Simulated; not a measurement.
# C5H6 (cyclopentadiene): CCSD/6-31G(d) (spherical functions)

What is the energy change on altering one bond length of C5H6 (cyclopentadiene) at CCSD/6-31G* (spherical functions)? 

Program for the calculation: unnamed code.

35 further runs of the same task are left out: 35 set aside as unsound or not needed.

**What is known from experiment.**

For the adiabatic first ionization energy of gaseous cyclopentadiene, mass-selected threshold photoelectron spectroscopy gives $8.57\ \mathrm{eV}$, read from the strong transition that dominates the spectrum at $m/z = 66$; the molecule was a pyrolysis product in an argon-seeded beam [2]. That study finds good agreement with the known adiabatic value and assigns the ionic ground state to removal of an electron from the $1a_2$ $\pi$ orbital [2]. A reference work lists $8.56\ \mathrm{eV}$ [1].

The total electric dipole moment is given in reference works as $0.419\ \mathrm{D}$ [4] and $0.42\ \mathrm{D}$ [3], which are the same value to two figures. By symmetry it lies along the twofold axis.

A compiled structure from microwave spectroscopy, dating from 1965, has $\mathrm{C{=}C}$ double bonds of $1.342\ \text{Å}$, a single bond of $1.469\ \text{Å}$ between them, and bonds of $1.509\ \text{Å}$ to the $\mathrm{CH_2}$ carbon, where the ring angle is $102.8^\circ$ [5]. Zero-point motion tends to make bond lengths derived from rotational spectra longer than equilibrium ones, by a few thousandths of an ångström.

The electron affinity, compiled from work of 1984, is $-1.05\ \mathrm{eV}$ and refers to an unbound anion [1]. It is the least direct value to compare, because an ordinary bound-state calculation with very diffuse functions tends towards the neutral molecule and a free electron.

Sources

[1] a printed reference work, on ionization energies and electron affinities of organic molecules
[2] "Decomposition of Picolyl Radicals at High Temperature: A Mass Selective Threshold Photoelectron Spectroscopy Study" (2019, doi:10.1002/chem.201903937)
[3] a printed reference work, on calculated versus experimental dipole moments of hydrocarbons
[4] a printed reference work, on electric dipole moments of organic molecules
[5] a printed reference work, on microwave structures of aromatic five-membered ring molecules

This is context; the session makes no direct comparison.

## (1) The system as given

The species is C5H6 (11 atoms), meant as a singlet with charge 0. As SMILES, `C1=CCC=C1`. The coordinates come from a PBE0-D4/def2-TZVP relaxation.

Bond lengths: C1–C2 1.342 Å, C2–C3 1.493 Å, C3–C4 1.493 Å, C1–C5 1.460 Å, C4–C5 1.342 Å, C1–H6 1.082 Å, C2–H7 1.081 Å, C3–H8 1.098 Å, C3–H9 1.098 Å, C4–H10 1.081 Å, C5–H11 1.082 Å. Some angles: C1–C2–C3 109.1°, C2–C1–C5 109.2°, C2–C3–C4 103.4°, C3–C4–C5 109.1°, C1–C5–C4 109.2°, C1–C2–H7 126.8°, C3–C2–H7 124.1°, C2–C1–H6 126.1°, C5–C1–H6 124.7°, C2–C3–H8 112.0°.

## (2) The energy at CCSD/6-31G(d) (spherical functions)

molecule.yaml reads:

```yaml
crystal:
  periodic: [false, false, false]
  atoms:
    - {symbol: C, position_ang: [-1.190900, 0.435600, -0.253200]}
    - {symbol: C, position_ang: [-0.728000, 0.015400, 0.934400]}
    - {symbol: C, position_ang: [0.696000, -0.404800, 0.781800]}
    - {symbol: C, position_ang: [0.975900, -0.162000, -0.664000]}
    - {symbol: C, position_ang: [-0.129400, 0.325400, -1.248800]}
    - {symbol: H, position_ang: [-2.189500, 0.800700, -0.455900]}
    - {symbol: H, position_ang: [-1.275300, -0.023600, 1.866100]}
    - {symbol: H, position_ang: [0.845500, -1.456900, 1.058000]}
    - {symbol: H, position_ang: [1.366100, 0.173100, 1.432000]}
    - {symbol: H, position_ang: [1.927600, -0.357200, -1.138600]}
    - {symbol: H, position_ang: [-0.232600, 0.597500, -2.291400]}
basis:
  gaussian: {orbitals: 6-31G_st_-spherical.json}
correlation: {method: ccsd, frozen_orbitals: {C: 1, H: 0}}
accuracy: high
scf: {omitted_lower_state_checks: [cluster_reference, increment]}
```

The basis set 6-31G* is read from a file made from the Basis Set Exchange's data (not shown).

Command:

```console
dft run molecule.yaml --threads 1 --pin off --max-ram 3480MiB --events-out events.jsonl --progress --plain --runs-dir runs
```

Log:

```text
Warning: RAYON_NUM_THREADS=1 ignored (pool sized by the plan → 1); use --threads N
Functional definition: HF
  name "HF"
  exchange = exact_x
  correlation = 0
these checks for a lower state are left out or cut short: cluster_reference, increment
2078 factors; integrals over basis functions are off by at most 3.1e-9 eV
mean field evaluation 1: about -5243.4952 eV, gradient 2.8e1 eV
mean field evaluation 2: about -5243.4980 eV, gradient 2.8e1 eV
mean field evaluation 4: about -5246.0435 eV, gradient 3.4e0 eV
mean field evaluation 8: about -5246.0830 eV, gradient 2.7e-4 eV
mean field -5246.08303153 eV, -192.7899954861 hartree, gradient 2.1e-8 eV, S^2 0.000000; 0 other end points of the search recorded, 0 dependent functions left out; unrestricted orbitals would lower it
5 core orbitals not correlated: weight in the atoms' cores, before any rotation towards them, 1.000 or more for the frozen orbitals, at most 0.000 for the correlated occupied ones
reference -5246.08303153 eV, -192.7899954861 hartree; 13, 13 occupied and 64, 64 virtual orbitals, 2078 factors
second order -17.08333585 eV of doubles, -0.00000000 eV of singles
cycle   1  -17.59815751 eV  change   -5.1e-1 eV  update   9.7e-2
cycle   2  -18.12036807 eV  change   -5.2e-1 eV  update   3.2e-2
cycle   3  -18.23102384 eV  change   -1.1e-1 eV  update   1.4e-2
cycle   4  -18.23328783 eV  change   -2.3e-3 eV  update   4.3e-3
cycle   5  -18.23548446 eV  change   -2.2e-3 eV  update   1.5e-3
cycle   6  -18.23536942 eV  change    1.2e-4 eV  update   4.4e-4
cycle   7  -18.23527074 eV  change    9.9e-5 eV  update   1.6e-4
cycle   8  -18.23530328 eV  change   -3.3e-5 eV  update   6.6e-5
cycle   9  -18.23528702 eV  change    1.6e-5 eV  update   2.7e-5
cycle  10  -18.23528169 eV  change    5.3e-6 eV  update   1.0e-5
cycle  11  -18.23528586 eV  change   -4.2e-6 eV  update   4.0e-6
cycle  12  -18.23528471 eV  change    1.2e-6 eV  update   1.1e-6
cycle  13  -18.23528518 eV  change   -4.7e-7 eV  update   2.4e-7
cycle  14  -18.23528495 eV  change    2.3e-7 eV  update   1.1e-7
cycle  15  -18.23528494 eV  change    7.9e-9 eV  update   4.3e-8
cycle  16  -18.23528494 eV  change    5.3e-9 eV  update   2.6e-8
cycle  17  -18.23528483 eV  change    1.1e-7 eV  update   1.6e-7
cycle  18  -18.23528488 eV  change   -5.0e-8 eV  update   4.7e-8
cycle  19  -18.23528482 eV  change    5.2e-8 eV  update   1.6e-8
cycle  20  -18.23528481 eV  change    1.6e-8 eV  update   5.9e-9
cycle  21  -18.23528480 eV  change    3.9e-9 eV  update   2.2e-9
cycle  22  -18.23528480 eV  change    2.0e-9 eV  update  8.5e-10
Total energy: -5264.31831634 eV, -193.4601298422 hartree
Checks for a lower state left out: cluster_reference, increment
```

Run time: 9.6 s. Hardware: 1 thread of Intel Xeon 6975P-C (Granite Rapids), shared host; peak memory 0.51 GiB.

## (3) The distorted shape, same level

job.yaml reads:

```yaml
crystal:
  periodic: [false, false, false]
  atoms:
    - {symbol: C, position_ang: [-1.175422, 0.394790, -0.096830]}
    - {symbol: C, position_ang: [-0.712522, -0.025410, 1.090770]}
    - {symbol: C, position_ang: [0.711478, -0.445610, 0.938170]}
    - {symbol: C, position_ang: [0.991378, -0.202810, -0.507630]}
    - {symbol: C, position_ang: [-0.113922, 0.284590, -1.092430]}
    - {symbol: H, position_ang: [-2.174022, 0.759890, -0.299530]}
    - {symbol: H, position_ang: [-1.259822, -0.064410, 2.022470]}
    - {symbol: H, position_ang: [0.860978, -1.497710, 1.214370]}
    - {symbol: H, position_ang: [1.381578, 0.132290, 1.588370]}
    - {symbol: H, position_ang: [1.943078, -0.398010, -0.982230]}
    - {symbol: H, position_ang: [-0.232600, 0.597500, -2.291400]}
basis:
  gaussian:
    orbitals: 6-31G_st_-spherical.json
correlation:
  method: ccsd
  frozen_orbitals: {C: 1, H: 0}
accuracy: high
scf:
  omitted_lower_state_checks: [cluster_reference, increment]
```

The basis set 6-31G* is read from a file made from the Basis Set Exchange's data (not shown).

Command:

```console
dft run job.yaml --threads 1 --pin off --max-ram 3480MiB --events-out events.jsonl --progress --plain --runs-dir runs
```

Log:

```text
Warning: RAYON_NUM_THREADS=1 ignored (pool sized by the plan → 1); use --threads N
[... 4 set-up lines as earlier in the session ...]
these checks for a lower state are left out or cut short: cluster_reference, increment
2077 factors; integrals over basis functions are off by at most 3.2e-9 eV
mean field evaluation 1: about -5243.0605 eV, gradient 2.8e1 eV
mean field evaluation 2: about -5243.0637 eV, gradient 2.8e1 eV
mean field evaluation 4: about -5245.6187 eV, gradient 3.4e0 eV
mean field evaluation 8: about -5245.6601 eV, gradient 2.4e-4 eV
mean field -5245.66005725 eV, -192.7744514679 hartree, gradient 2.0e-8 eV, S^2 0.000000; 0 other end points of the search recorded, 0 dependent functions left out; unrestricted orbitals would lower it
5 core orbitals not correlated: weight in the atoms' cores, before any rotation towards them, 1.000 or more for the frozen orbitals, at most 0.000 for the correlated occupied ones
reference -5245.66005725 eV, -192.7744514679 hartree; 13, 13 occupied and 64, 64 virtual orbitals, 2077 factors
second order -17.16251543 eV of doubles, -0.00000000 eV of singles
cycle   1  -17.67001288 eV  change   -5.1e-1 eV  update   9.9e-2
cycle   2  -18.20680391 eV  change   -5.4e-1 eV  update   3.2e-2
cycle   3  -18.32354496 eV  change   -1.2e-1 eV  update   1.4e-2
cycle   4  -18.32652715 eV  change   -3.0e-3 eV  update   4.4e-3
cycle   5  -18.32906297 eV  change   -2.5e-3 eV  update   1.5e-3
cycle   6  -18.32895643 eV  change    1.1e-4 eV  update   4.6e-4
cycle   7  -18.32884906 eV  change    1.1e-4 eV  update   1.5e-4
cycle   8  -18.32888259 eV  change   -3.4e-5 eV  update   6.5e-5
cycle   9  -18.32886640 eV  change    1.6e-5 eV  update   2.7e-5
cycle  10  -18.32885903 eV  change    7.4e-6 eV  update   1.0e-5
cycle  11  -18.32886351 eV  change   -4.5e-6 eV  update   4.1e-6
cycle  12  -18.32886222 eV  change    1.3e-6 eV  update   1.2e-6
cycle  13  -18.32886284 eV  change   -6.2e-7 eV  update   2.6e-7
cycle  14  -18.32886272 eV  change    1.2e-7 eV  update   1.1e-7
cycle  15  -18.32886264 eV  change    8.2e-8 eV  update   4.7e-8
cycle  16  -18.32886266 eV  change   -2.4e-8 eV  update   2.9e-8
cycle  17  -18.32886238 eV  change    2.8e-7 eV  update   1.6e-7
cycle  18  -18.32886246 eV  change   -8.4e-8 eV  update   5.0e-8
cycle  19  -18.32886239 eV  change    7.2e-8 eV  update   2.0e-8
cycle  20  -18.32886237 eV  change    2.4e-8 eV  update   7.0e-9
cycle  21  -18.32886236 eV  change    5.9e-9 eV  update   2.5e-9
cycle  22  -18.32886236 eV  change    2.4e-9 eV  update  8.9e-10
Total energy: -5263.98891961 eV, -193.4480247359 hartree
Checks for a lower state left out: cluster_reference, increment
```

Wall time 11 s (1 thread of Intel Xeon 6975P-C (Granite Rapids), shared host); peak memory 0.52 GiB.

## (4) Outcome

Level: CCSD/6-31G* (spherical functions), 5 core orbitals frozen.

| quantity | value |
| --- | --- |
| first shape: total energy | -193.46013 Eh |
| first shape: correlation energy (5 core orbitals frozen) | -670.1 mEh |
| first shape: T1 diagnostic | 0.011 |
| distorted shape: total energy | -193.44802 Eh |
| distorted shape: correlation energy (5 core orbitals frozen) | -673.6 mEh |
| distorted shape: T1 diagnostic | 0.011 |
| energy change with the C5–H11 bond stretched from 1.082 to 1.245 Å | 0.329 eV |

What this shows: With the C5–H11 bond stretched from 1.082 to 1.245 Å the energy rises by 0.33 eV (7.6 kcal/mol). The first shape isn't relaxed at this level, so the change isn't measured from a minimum. The restricted solution (first shape) is unstable to spin breaking: an unrestricted one lies lower. The restricted solution (distorted shape) is unstable to spin breaking: an unrestricted one lies lower.
